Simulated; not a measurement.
# Electric field gradients in KPO3

The cell is a computed structure from the Materials Project (it need not be an observed phase), taken as it stands.

```
K P O
1.0
     4.44527    0.00000    0.00000
     0.00000    5.81675    0.00000
     0.00000    0.00000   12.42586
K P O
4 4 12
Cartesian
  1.0315 4.3626 7.3625
  3.2541 4.3626 11.2763
  3.4138 1.4542 5.0633
  1.1912 1.4542 1.1496
  3.0251 1.4542 8.3559
  0.8025 1.4542 10.2829
  1.4202 4.3626 4.0699
  3.6428 4.3626 2.1430
  1.4837 1.4542 8.8238
  3.7064 1.4542 9.8150
  2.9615 4.3626 3.6020
  0.7389 4.3626 2.6109
  1.1563 3.0813 4.7703
  3.3790 5.6438 1.4426
  3.2889 0.1729 7.6556
  1.0663 2.7355 10.9832
  3.3790 3.0813 1.4426
  1.1563 5.6438 4.7703
  1.0663 0.1729 10.9832
  3.2889 2.7355 7.6556
```

Sites (sets of like atoms) are named by element and the number of their first atom in this list.

The numbers come from a DFT calculation (r2SCAN, plane waves and PAW, scalar-relativistic, 500 eV cutoff, Γ-centred 6×4×2 k-points, Fermi–Dirac smearing 0.02 eV).

C_Q = eQV_zz/h, which is 24.18 MHz for Q = 1 b and V_zz = 10²¹ V/m²; η = (V_xx − V_yy)/V_zz. Directions are in the Cartesian axes of the cell vectors above, for the atom listed; none is given where the gradient is under 0.02 or η is above 0.95.

Task: Give the quadrupolar parameters of the distinct sites.

Result: 

```tsv
site	first atom	first shell	V_zz (10²¹ V/m²)	η	direction of V_zz (x, y, z)
K	1	8 O at 2.74–3.29 Å	2.27	0.88	0.04 0.00 1.00
P	5	4 O at 1.48–1.61 Å	-8.49	0.58	0.00 1.00 0.00
O9	9	2 P at 1.61 Å, angle 132°; also 2 K at 3.29 Å	13.04	0.50	0.75 0.00 -0.66
O13	13	1 P at 1.48 Å; also 3 K at 2.74–2.89 Å	7.42	0.19	0.17 0.86 -0.47
```

At O9 V_zz runs parallel to the line that joins its two neighbours (within 1°). At O13 V_zz points along its bond to P (within 1°).

The run behind this (20 atoms in its input) took 62 s of wall time on one thread of Intel Xeon 6975P-C (Granite Rapids). Command: `dft run input.yaml --threads 1 --pin off --max-ram 2560MiB --backend cpu --events-out ev --progress --plain --runs-dir out`. The host was shared, so the time is rough. The program was a development build.
